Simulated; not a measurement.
MgS:

```
CELL_PARAMETERS angstrom
0.00000 2.83312 2.83312
2.83312 0.00000 2.83312
2.83312 2.83312 0.00000
ATOMIC_POSITIONS crystal
S 0.25000 0.25000 0.25000
Mg 0.00000 0.00000 0.00000
```

The cell comes from a database or a generator and needn't be the stable form of this composition.

Base run:

```yaml
Program: an electronic-structure code
Functional: r2SCAN
Potentials_or_basis: all-electron LAPW, scalar-relativistic
Cutoff: 208 eV
Density_cutoff: 832 eV
Basis_error_allowed: 0.001 eV/atom
k_mesh: 8 × 8 × 8
Occupations: fermi-dirac, width 0.05 eV
Spin: no spin polarisation
```

Its results: band gap on the k mesh 4.13 eV, direct; pressure -0.1 GPa.

Question: The run is repeated on the same cell with these changes: functional from r2SCAN to LDA. What comes out?

Answer: Band gap on the k mesh 3.17 eV, direct; pressure -2.2 GPa.

r2SCAN gives the wider gap, since meta-GGAs in the generalised Kohn-Sham scheme recover part of the derivative discontinuity.

Not every run made on this cell is shown here.

Wall time of the runs with 2 atoms in the input: LDA band structure, 8.3 s; r2SCAN band structure, 9.9 s. They ran on one thread of Arm Neoverse V1. This isn't a like-for-like benchmark. The hosts were shared, so the times are rough. The program was a development build.
